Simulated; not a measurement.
# KSrCO3F: the band gap up the ladder of functionals

The task here is to estimate one member of a computed series from the others.

Program: an electronic-structure code. PAW datasets, plane waves. No spin polarisation and no zero-point or thermal motion.

## Starting point

The cell was relaxed beforehand with r2SCAN.

The symmetry is P-6m2 (No. 187, hexagonal); a = 5.246 Å, c = 4.710 Å in the conventional setting, 16.04 Å³ an atom. K has 6 O at 2.93 Å and 3 F at 3.03 Å; Sr has 2 F at 2.35 Å and 6 O at 2.63 Å; C has 3 O at 1.29 Å; O has 1 C at 1.29 Å; F has 2 Sr at 2.35 Å and 3 K at 3.03 Å.

The structure in full:

```
K Sr C O F
1.0
     5.24595    0.00000    0.00000
    -2.62297    4.54312    0.00000
     0.00000    0.00000    4.70997
K Sr C O F
1 1 1 3 1
Cartesian
  0.0000 0.0000 0.0000
  2.6230 1.5144 2.3550
  0.0000 3.0287 2.3550
  1.1170 3.6736 2.3550
  0.0000 1.7390 2.3550
  -1.1170 3.6736 2.3550
  2.6230 1.5144 0.0000
```

Set-up of the first run:

input.yaml

```yaml
crystal:
  lattice:
    - [5.2459463051, 0.0, 0.0]
    - [-2.6229731526, 4.5431227671, 0.0]
    - [0.0, 0.0, 4.7099706766]
  atoms:
    - { symbol: K, position: [0.0, 0.0, 0.0] }
    - { symbol: Sr, position: [0.6666666667, 0.3333333333, 0.5] }
    - { symbol: C, position: [0.3333333333, 0.6666666667, 0.5] }
    - { symbol: O, position: [0.6172329075, 0.8086164538, 0.5] }
    - { symbol: O, position: [0.1913835462, 0.3827670925, 0.5] }
    - { symbol: O, position: [0.1913835462, 0.8086164538, 0.5] }
    - { symbol: F, position: [0.6666666667, 0.3333333333, 0.0] }
kpoints:
  mp_grid: { grid: [6, 6, 6] }
  band_path:
    path:
      - [[0.0, 0.0, 0.0], [0.5, 2.82260476766e-17, 0.0], [0.3333333333333, 0.3333333333333, 0.0], [0.0, 0.0, 0.0], [0.0, 0.0, 0.5], [0.5, 2.82260476766e-17, 0.5], [0.3333333333333, 0.3333333333333, 0.5], [0.0, 0.0, 0.5]]
      - [[0.5, 2.82260476766e-17, 0.5], [0.5, 2.82260476766e-17, 0.0]]
      - [[0.3333333333333, 0.3333333333333, 0.5], [0.3333333333333, 0.3333333333333, 0.0]]
    npoints: 10
hamiltonian:
  xc: pbe
scf:
  occupations: { method: fermi_dirac, width: 0.02 }
  n_extra_bands: 5
output:
  forces: true
  stress: true
  eigenvalues: true
```

Launch:

```
$ dft run input.yaml --threads 2 --pin off --max-ram 18432MiB --backend cpu --events-out ev --progress --plain --runs-dir out
```

Steps of the session up to this table: Band structure with PBE; r2SCAN at the same geometry; HSE06 at the same geometry; Single point with PBE+SOC; Single point with PBE0.

One of the session's tables, all rows but one given; the rest of the session is left out.

| level | gap (eV) |
| --- | --- |
| PBE | 4.19 |
| r2SCAN | 4.72 |
| HSE06 | ? |
| PBE+SOC | 4.20 |
| PBE0 | 6.67 |

**Question.** Estimate the row for HSE06.

The run gave: gap (eV): 5.91. In the column «gap (eV)» it lies between r2SCAN (4.72) and PBE0 (6.67).

In words: The gap runs from 4.19 eV (PBE) to 6.67 eV (PBE0). Against HSE06, PBE is short by 1.72 eV, at 71 % of it, and r2SCAN 80 %. PBE0 lies 0.77 eV above HSE06, which differs from it by screening the long-range exchange.

To keep in mind: Warnings in the runs' records: stress exchange threshold loose, stress scf threshold loose.

Cost: 5 timed runs behind this (inputs of 7 atoms) took 6.3 to 60 s of wall time each (median 12 s), on 2 threads of AMD EPYC 7R13 (Zen 3), plus one NVIDIA H100 GPU for 3 of the runs. For example: PBE band structure, 9.4 s on 2 threads; r2SCAN single point, 12 s on 2 threads; HSE06 single point, 57 s on one NVIDIA H100 GPU, with 2 threads; PBE0 single point, 60 s on one NVIDIA H100 GPU, with 2 threads. Each time covers all that its run computed. The hosts were shared, and the program was a development build.
